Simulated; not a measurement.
**TePd: relaxation of cell and atoms with PBE+D3(BJ)**

Crystal: TePd.

```xyz
4
Lattice="4.1521 0.0000 0.0000 -2.0760 3.5958 0.0000 0.0000 0.0000 5.6719" Properties=species:S:1:pos:R:3 pbc="T T T"
Te    2.0761    1.1986    4.2539
Te    0.0000    2.3972    1.4180
Pd    0.0000    0.0000    2.8359
Pd    0.0000    0.0000    0.0000
```

```json
{
 "Program": "unnamed code",
 "Task": "relaxation of cell and atoms",
 "Functional": "PBE",
 "Dispersion": "D3(BJ)",
 "Potentials or basis": "built-in PAW",
 "Cutoff": "420 eV (not typed: the program's choice for these potentials)",
 "k mesh": "7 × 7 × 5",
 "Occupations": "fermi-dirac, width 0.05 eV",
 "Spin": "no spin polarisation"
}
```

```
Relaxed volume                         : 21.19 Å³/atom
Relaxed cell                           : a = 4.160 Å, b = 4.160 Å, c = 5.657 Å, α = 90.00°, β = 90.00°, γ = 120.00°
Space group after relaxing (to 0.05 Å) : P6_3/mmc (No. 194)
Energy gained by relaxing              : 0.1 meV/atom
Ionic steps                            : 4
Pressure after relaxing                : 0.0 GPa
Band gap on the k mesh                 : none (metal or under the smearing width)
```

Step by step:
```
step  energy change (eV)  largest force (eV/Å)  volume (Å³)
   1              0.0000                0.0000        84.68
   2              0.0000                0.0000        84.98
   3             -0.0003                0.0000        84.77
   4             -0.0003                0.0000        84.77
```

Final structure:
```yaml
crystal:
  lattice:
    - [4.15961, 0.00000, 0.00000]
    - [-2.07980, 3.60233, 0.00000]
    - [0.00000, 0.00000, 5.65700]
  atoms:
    - { symbol: Te, position: [0.66667, 0.33333, 0.75000] }
    - { symbol: Te, position: [0.33333, 0.66667, 0.25000] }
    - { symbol: Pd, position: [0.00000, 0.00000, 0.50000] }
    - { symbol: Pd, position: [0.00000, 0.00000, 0.00000] }
```

Levels at points of the mesh, in eV from the Fermi level:
```csv
k point,band 30,band 31,band 32,band 33,band 34,band 35,band 36,band 37,band 38,band 39
"(0.00, 0.00, 0.00)",-2.21,-1.15,-1.15,-0.31,0.46,1.72,1.72,2.32,3.31,5.18
```

Run time: 4.8 s on 2 threads of Intel(R) Xeon(R) 6975P-C (Granite Rapids), with other jobs on the host, peak memory 0.45 GiB.

Caveat: the plane-wave basis is chosen anew once the cell has moved, so the energies of steps on either side of that aren't comparable; pairwise dispersion overbinds metals, which lowers pressure and volume. Spin-orbit coupling is left out, which matters for the levels of Te.
